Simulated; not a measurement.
## Tl₃AsS₃: settings compared

The input file (plane waves):

```yaml
crystal:
  lattice:
    - [5.945797, 0.0, 0.0]
    - [-1.62591, 5.719167, 0.0]
    - [-1.62591, -2.152571, 5.298617]
  atoms:
    - { symbol: Tl, position: [0.9957, 0.9957, 0.6088] }
    - { symbol: Tl, position: [0.6088, 0.9957, 0.9957] }
    - { symbol: Tl, position: [0.9957, 0.6088, 0.9957] }
    - { symbol: As, position: [0.4458, 0.4458, 0.4458] }
    - { symbol: S, position: [0.431, 0.431, 0.067] }
    - { symbol: S, position: [0.067, 0.431, 0.431] }
    - { symbol: S, position: [0.431, 0.067, 0.431] }
  symmetry: { tolerance: 0.0003 }
kpoints:
  mp_grid: { grid: [4, 4, 4], shift: [0, 0, 0] }
magnetization:
  spin_polarized: false
scf:
  occupations: { method: gaussian, width: 0.0851 }
hamiltonian:
  pseudopotentials: { kind: paw }
  xc: pbe
basis:
  ecutwfc: 420
output:
  forces: true
  stress: true
  eigenvalues: true
  write_density: true
  write_potential: true
  elf: true
  volumetric_format: npy
```

Run with:

```bash
dft run input.yaml --threads 1 --pin off --max-ram 2560MiB --backend cpu --events-out ev --progress --plain --runs-dir out
```

Origin of the cell: a database entry, scaled a little.

Output of this run (shortened):

```
SCF iter   1: F=—  HF=-41896.764813 eV  Δρ=1.29e-3  dr2=3.45e-3
SCF iter   2: F=—  HF=-41896.764235 eV  Δρ=6.68e-4  dr2=8.15e-4
SCF iter   3: F=—  HF=-41896.764645 eV  Δρ=1.57e-4  dr2=6.72e-5
SCF iter   4: F=—  HF=-41896.764656 eV  Δρ=5.30e-5  dr2=8.70e-6
SCF iter   5: F=—  HF=-41896.764661 eV  Δρ=1.68e-5  dr2=9.85e-7
SCF iter   6: F=—  HF=-41896.764660 eV  Δρ=8.10e-6  dr2=1.18e-7
SCF iter   7: F=-41896.764660 eV  HF=-41896.764660 eV  Δρ=2.55e-6  dr2=1.40e-8
SCF 1 converged in 7 iterations: F = -41896.764660 eV  dr2 = 1.40e-8
SCF converged after 7 iterations
Free energy (F): -41896.764660 eV
Harris-Foulkes:  -41896.764660 eV  (|F-HF|=6.52e-9)
Internal energy: -41896.764660 eV  (E = F + TS)
E sigma→0 (E₀):  -41896.764660 eV
Fermi energy:    7.683965 eV
--- Per-component energies (eV) ---
  E_band       = -312.541637
  E_kinetic    = 1422.149015
  E_local      = -5369.112154  (includes V_loc(G=0)·N_el)
  E_nonlocal   = 369.844830
  E_hartree    = 2314.394283
  E_xc         = -1064.846436
  E_vxc        = -769.766918  (∫ρ·V_xc dr)
  E_paw        = -34124.440066  (= ΣΔE_a)
  E_vpaw       = -594.445782  (= ΣTr[D̂ρ^β])
  E_aug_tail   = 0.000114  (compensation charges beyond the density's cutoff)
  E_ewald      = -5444.754246
  E_smearing   = -0.000000  (= −TS)
  Σ components = -41896.764660   (vs F -41896.764660, Δ=0.00e0)
--- Forces (eV/Å), atoms counted from 1 ---
  atom   1  Tl    -0.028148    -0.037265     0.030455
  atom   2  Tl     0.048328    -0.015524    -0.023063
  atom   3  Tl    -0.028148     0.042241    -0.023063
  atom   4  As     0.433742     0.574238     0.853101
  atom   5  S      0.203565     0.269504    -0.762691
  atom   6  S     -0.832910    -0.025157    -0.037374
  atom   7  S      0.203565    -0.808042    -0.037374
  max |Σ_I F_I| component: 8.47e-6 eV/Å
--- Stress (GPa, compression-positive) ---
        4.327506      -0.259548      -0.385590
       -0.259548       4.179932      -0.510489
       -0.385590      -0.510489       3.765157
  P = ⅓ Tr σ = 4.0909 GPa (40.909 kbar)
```

The same input was run again with these changes:

1. `basis.ecutwfc` 420 → "500 eV"; `accuracy` default → medium; typed moments: none
2. `kpoints.mp_grid.grid` [4, 4, 4] → [2, 2, 2]
3. `scf.occupations.method` gaussian → fermi_dirac; `scf.occupations.width` 0.0851 → 0.01; `hamiltonian.xc` pbe → pbesol
4. `scf.mixing.algorithm` default → msr1; `scf.mixing.beta` default → 0.05

```csv
run,end,SCF iterations,P (GPa),max force component (eV/Å),moment (μB),ΔE(σ→0) (meV/atom)
base,converged,7,4.09,0.853,–,0
1,converged,6,4.09,0.853,–,-0.69
2,converged,7,4.21,0.895,–,5.24
3,converged,7,1.11,0.760,–,–
4,converged,9,4.09,0.853,–,0.00
```

Energies are compared only where functional, datasets, charge and starting cell are the same.

Not properties of the system: run 2 (too coarse or loose: `kpoints.mp_grid.grid` = [2, 2, 2]).

Caveats of the base run: no spin-orbit coupling, though heavy elements are present.

The base run took 3.2 s on 1 thread of AMD EPYC 9R45 96-Core Processor (Zen 5), on a shared host, peak memory 0.47 GiB, from the program's own first density.
